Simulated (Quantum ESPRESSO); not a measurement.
The system is NaF (Villiaumite).

```
CELL_PARAMETERS angstrom
0.00000 2.32000 2.32000
2.32000 0.00000 2.32000
2.32000 2.32000 0.00000
ATOMIC_POSITIONS crystal
Na 0.00000 0.00000 0.00000
F 0.50000 0.50000 0.50000
```

Program: Quantum ESPRESSO 7.5. Alike in all runs: task single point; potentials or basis SG15 PBE 1.2; no spin polarisation; cell as given; cutoff (eV) 952. Hardware: 2 MPI ranks on Arm Neoverse V1, with other jobs on the host.

**Question.** Order these runs on this cell by their wall time, lowest first.
A. level PBE; k mesh 4 × 4 × 4; smearing fermi-dirac 0.05 eV; SCF threshold 4e-10 Ry; mesh quality coarse
B. level PBE0; k mesh 8 × 8 × 8; smearing fixed; q mesh for exact exchange 4 × 4 × 4; cutoff for exact exchange 1904.8 eV; SCF threshold 1e-07 Ry; mesh quality coarse
C. level PBE; k mesh 8 × 8 × 8; smearing fermi-dirac 0.05 eV; SCF threshold 4e-10 Ry; mesh quality not flagged

**Answer.** A (3 s), C (8.2 s), B (320 s).

Caveats: some runs use coarse meshes.
